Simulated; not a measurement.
**CaPH3O4: field gradients at two levels of theory**

Cell: a structure deposited in the COD, its atoms then relaxed with PBE in this cell.

Space group P2_1/c (No. 14); a = 7.7091, b = 6.7212, c = 7.9582 Å, β = 109.87°.

| site | Wyckoff | site symmetry | x | y | z |
| --- | --- | --- | --- | --- | --- |
| Ca | 4e | 1 | 0.3900 | 0.3719 | 0.1487 |
| H5 | 4e | 1 | 0.1876 | 0.4457 | 0.7787 |
| H9 | 4e | 1 | 0.8873 | 0.2720 | 0.5081 |
| H13 | 4e | 1 | 0.0037 | 0.4188 | 0.8212 |
| P | 4e | 1 | 0.7250 | 0.3656 | 0.5108 |
| O21 | 4e | 1 | 0.6762 | 0.5254 | 0.3610 |
| O25 | 4e | 1 | 0.7662 | 0.4474 | 0.6998 |
| O29 | 4e | 1 | 0.1395 | 0.4044 | 0.8737 |
| O33 | 4e | 1 | 0.5668 | 0.2089 | 0.4579 |

One atom of each set is listed.

First run. Computed with an electronic-structure code: DFT, PBE, plane waves and PAW, scalar-relativistic, 420 eV cutoff, Γ-centred 3×4×3 k-points, Fermi–Dirac smearing 0.02 eV.

```tsv
site	V_zz (10²¹ V/m²)	η
Ca	-2.03	0.31
H5	3.28	0.14
H9	1.69	0.02
H13	3.19	0.14
P	-1.95	0.83
O21	7.69	0.13
O25	7.82	0.28
O29	-13.89	0.72
O33	7.86	0.09
```

Second run. The same atoms and settings, except that the functional is r2SCAN and the cutoff is 500 eV.

Task: Given the first result, estimate the second.

Result: 

```tsv
site	V_zz	η	change of V_zz
Ca	-2.08	0.28	-0.05
H5	3.18	0.14	-0.10
H9	1.66	0.02	-0.03
H13	3.09	0.15	-0.10
P	-1.83	0.98	+0.12
O21	7.86	0.14	+0.17
O25	7.99	0.26	+0.17
O29	-14.21	0.72	-0.32
O33	8.10	0.10	+0.24
```

The largest change of V_zz is on O29, from -13.89 to -14.21. In per cent, |V_zz| changes by +3 on Ca, -3 to -2 on H, -6 on P, +2 to +3 on O (all sites that start above 0.5).

The lattice is static: at room temperature water may turn and average the couplings of its hydrogen. The entry's hydrogen positions were far off; the other atoms hardly move on relaxation.
For the second run: The largest force is 0.6 eV/Å, so the atoms aren't at the calculated equilibrium and relaxing them would move these values.

Of two timed runs behind this (inputs of 36 atoms), the shorter took 76 s of wall time and the longer 3.9 min, on one thread of Intel Xeon Platinum 8559C (Emerald Rapids). Launch command: `dft run input.yaml --threads 1 --pin off --max-ram 3072MiB --backend cpu --events-out ev --progress --plain --runs-dir out`. The hosts were shared, so the times are rough. The program was a development build.
